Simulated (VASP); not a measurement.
Runs of VASP 6.6.1 on VAu4. It takes space group I4/m (No. 87, tetragonal). Conventional cell: a = 6.491 Å, b = 6.491 Å, c = 4.030 Å, α = 90.00°, β = 90.00°, γ = 90.00°. Au (site symmetry m) is surrounded by 9 Au at 2.83 to 2.98 Å and 3 V at 2.86 to 2.90 Å. V (site symmetry 4/m) is surrounded by 12 Au at 2.86 to 2.90 Å. The cell is a database's computed one.

```tsv
level	U	gap on the mesh (eV)	pressure (GPa)	moment (μB)	largest force (eV/Å)
PBE+U	Au d U = 3 eV, V d U = 3 eV	none	4.7	2.68	0.14
PBE	-	none	1.4	(b)	0.07
PBE+U	Au d U = 4 eV, V d U = 4 eV	none	5.5	2.84	0.18
PBE+U	Au d U = 8 eV, V d U = 8 eV	none	(a)	3.36	0.32
PBE+U	Au d U = 6 eV, V d U = 6 eV	none	6.8	3.25	0.26
PBE+U	Au d U = 2 eV, V d U = 2 eV	none	3.9	2.52	0.08
PBE+U	Au d U = 5 eV, V d U = 5 eV	none	6.2	3.02	0.21
```

Alike in all rows: task single point; potentials or basis VASP PAW PBE potentials, release 64 (Au, V_sv); spin collinear, ferromagnetic start; cell as given; k mesh 6 × 6 × 6; cutoff (eV) 520; smearing fermi-dirac 0.05 eV.

Task: Estimate the missing entries.

Result: (a) 7.1; (b) 1.87.

Caveats: the U is typed as a test and isn't derived for this compound (some runs).

A k mesh can miss the band edges, and the runs leave out spin-orbit coupling on Au.

A gap of «none» marks a metal or a gap under the smearing width.

Wall time of the runs with 5 atoms in the input: PBE single point, 3.2 min; PBE+U single point (6 runs), 5.6 to 16 min each. They ran on one MPI rank of AMD EPYC 9R45 (Zen 5). Launch command: `mpirun -np 1 vasp_std > vasp.out`. Each time covers all that its run computed. The hosts were shared with other jobs, which can slow a run.
